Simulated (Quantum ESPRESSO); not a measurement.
The system is ZrPbO3.

```
Pb Zr O
1.0
     4.20893    0.00000    0.00000
     0.00000    4.20893    0.00000
     0.00000    0.00000    4.20893
Pb Zr O
1 1 3
Direct
  0.50000 0.50000 0.50000
  0.00000 0.00000 0.00000
  0.00000 0.50000 0.00000
  0.00000 0.00000 0.50000
  0.50000 0.00000 0.00000
```

The cell is a database's computed one.

Program: Quantum ESPRESSO 7.5. Alike in all runs: no spin polarisation; cell as given.

Q: Order these runs on this cell by their band gap on the k mesh, lowest first.
A. level r2SCAN; potentials or basis SG15 PBE 1.2; k mesh 4 × 4 × 4; cutoff (eV) 1197; smearing fermi-dirac 0.05 eV; SCF threshold 1e-08 Ry; symmetry off
B. level PBE0; potentials or basis SG15 PBE 1.2; k mesh 4 × 4 × 4; cutoff (eV) 1197; smearing fixed; q mesh for exact exchange 4 × 4 × 4; cutoff for exact exchange 2394.6 eV; SCF threshold 1e-07 Ry
C. level LDA; potentials or basis GBRV 1.5 LDA; k mesh 6 × 6 × 6; cutoff (eV) 612; smearing fermi-dirac 0.05 eV; SCF threshold 1e-09 Ry; form of the LDA correlation PZ81

A: C (2.17 eV), A (2.51 eV), B (3.92 eV).

Caveats: spin-orbit coupling is left out, which as a rule narrows the gap of such compounds by several tenths of an eV; some levels on the path didn't converge (some runs).

A k mesh can miss the band edges.

Wall times with 5 atoms in the input: LDA band structure, 2.3 min on 2 MPI ranks of Intel Xeon Platinum 8259CL (Skylake/Cascade Lake); r2SCAN band structure, 8.9 min on 2 MPI ranks of Intel Xeon Platinum 8259CL (Skylake/Cascade Lake); PBE0 single point, 16 min on 4 MPI ranks of Arm Neoverse V1. Each time covers all that its run computed. The hosts were shared, so the times are rough.
